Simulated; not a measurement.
Geometry optimisation: input, command and trajectory.

```yaml
crystal:
  lattice:
    - [4.1221325506, 0.0, 0.0]
    - [0.0, 4.1221325506, 0.0]
    - [0.0, 0.0, 6.0999717056]
  atoms:
    - { symbol: In, position: [0.0, 0.0, 0.5] }
    - { symbol: Ga, position: [0.5, 0.5, 0.0] }
    - { symbol: As, position: [0.5, 0.0, 0.7698004031] }
    - { symbol: As, position: [0.0, 0.5, 0.2301995969] }
basis:
  ecutwfc: 500
kpoints:
  mp_grid: { grid: [8, 8, 6] }
hamiltonian:
  xc: r2scan
scf:
  occupations: { method: gaussian, width: 0.01 }
output:
  forces: true
  stress: true
  eigenvalues: true
  write_density: true
  write_potential: true
  elf: true
  volumetric_format: npy
relax:
  adjacent_minimum: "off"
  f_tol: 0.008
  max_steps: 40
  cell: { stress_tol: 0.015, fix: [c, angles] }
```

```bash
dft run input.yaml --threads 1 --pin off --max-ram 2560MiB --backend cpu --events-out ev --progress --plain --runs-dir out
```

The calculation used DFT r2SCAN, scalar-relativistic, plane waves, PAW.

Of 4 frames 3 are shown, positions in Å and forces in eV/Å; the SCF threshold varies from step to step. Steps run on the plane waves of an earlier cell, with a Pulay correction in the pressure. The basis is chosen afresh for the last frame, the zero of the energies, and at times for earlier ones too; energy and pressure step there, also at an unchanged geometry.

```xyz
4
Lattice="4.1221 0.0000 0.0000 0.0000 4.1221 0.0000 0.0000 0.0000 6.1000" Properties=species:S:1:pos:R:3:forces:R:3 pbc="T T T" step=1 free_energy_over_end_meV_per_atom=0.11 pressure_GPa=-0.97
In    0.0000    0.0000    3.0500    0.0000    0.0000    0.0000
Ga    2.0611    2.0611    0.0000    0.0000    0.0000    0.0000
As    2.0611    0.0000    4.6958    0.0000    0.0000   -0.0130
As    0.0000    2.0611    1.4042    0.0000    0.0000    0.0130
4
Lattice="4.1104 0.0000 0.0000 0.0000 4.1104 0.0000 0.0000 0.0000 6.1000" Properties=species:S:1:pos:R:3:forces:R:3 pbc="T T T" step=2 free_energy_over_end_meV_per_atom=0.01 pressure_GPa=-0.62
In    0.0000    0.0000    3.0500    0.0000    0.0000    0.0000
Ga    2.0552    2.0552    0.0000    0.0000    0.0000    0.0000
As    2.0552    0.0000    4.6921    0.0000    0.0000    0.0350
As    0.0000    2.0552    1.4079    0.0000    0.0000   -0.0350
4
Lattice="4.1128 0.0000 0.0000 0.0000 4.1128 0.0000 0.0000 0.0000 6.1000" Properties=species:S:1:pos:R:3:forces:R:3 pbc="T T T" step=4 free_energy_over_end_meV_per_atom=0.00 pressure_GPa=-0.71
In    0.0000    0.0000    3.0500    0.0000    0.0000    0.0000
Ga    2.0564    2.0564    0.0000    0.0000    0.0000    0.0000
As    2.0564    0.0000    4.6954    0.0000    0.0000   -0.0048
As    0.0000    2.0564    1.4046    0.0000    0.0000    0.0048
```

The run took 2.5 min on 1 thread of Intel(R) Xeon(R) Platinum 8375C CPU @ 2.90GHz (Ice Lake), on a shared host, peak memory 0.71 GiB.